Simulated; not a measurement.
Runs of the program on CrTe2. Symmetry: P-3m1, No. 164, trigonal system. Conventional cell: a = 3.863 Å, b = 3.863 Å, c = 6.200 Å, α = 90.00°, β = 90.00°, γ = 120.00°. Around Te (site symmetry 3m) lie 3 Cr at 2.71 Å. Around Cr (site symmetry -3m) lie 6 Te at 2.71 Å. The cell is a database's computed one.

| task | level | spin | k mesh | cutoff (eV) | points for each segment of the path | atoms under strain | gap on the mesh (eV) | pressure (GPa) | moment (μB) | largest force (eV/Å) |
| --- | --- | --- | --- | --- | --- | --- | --- | --- | --- | --- |
| band structure | r2SCAN | collinear, ferromagnetic start | 8 × 8 × 5 | 500 | 14 | - | none | 0.0 | 2.56 | 0.05 |
| band structure | r2SCAN | non-collinear, ferromagnetic start, SOC | 6 × 6 × 4 | 500 | 14 | - | none | 0.4 | 2.70 | (a) |
| phonons | PBEsol | collinear, ferromagnetic start | 6 × 6 × 4 | 420 | - | - | none | - | (b) | - |
| elastic constants | PBEsol | collinear, ferromagnetic start | 6 × 6 × 4 | 420 | - | relaxed | none | -3.0 | (c) | - |

Alike in all rows: potentials or basis built-in PAW; cell as given; smearing fermi-dirac 0.05 eV.

Fill in the values left out.

(a) 0.02; (b) 2.45; (c) 2.46.

Caveats: a cell with one magnetic atom can't hold antiferromagnetic order, which such compounds often take; the PAW data sets come from PBE, with cores solved anew for the run's functional, which leaves a small shift of forces and pressure; the magnetic or orbital state may not be the lowest (some runs); this functional lacks dispersion, which binds the layers, so the pressure and a relaxed spacing across them are unreliable (some runs); spin-orbit coupling is left out, which moves the levels of the heavy elements (some runs); the cell is more than 3 GPa from zero pressure, which shifts response properties (some runs); elastic constants of metals need much finer meshes, so these are rough (some runs).

A k mesh can miss the band edges, and rows without SOC leave out spin-orbit coupling on Te.

A gap of «none» marks a metal or a gap under the smearing width.

Runs at the PBE level aren't shown here.

Wall times: r2SCAN band structure (3 atoms), 26 s; PBEsol phonon run, 60 s; PBEsol elastic-constant run (3 atoms), 2.6 min; r2SCAN band structure with spin-orbit coupling (3 atoms), 2.8 min. They ran on 2 threads of Intel Xeon Platinum 8259CL (Skylake/Cascade Lake) or Intel Xeon Platinum 8488C (Sapphire Rapids). Launch command: `dft run input.yaml --threads 2 --pin off --max-ram 5632MiB --backend cpu --events-out ev --progress --plain --runs-dir out`. The times give a sense of scale, and aren't a controlled comparison. The hosts were shared, so the times are rough. The program was a development build.
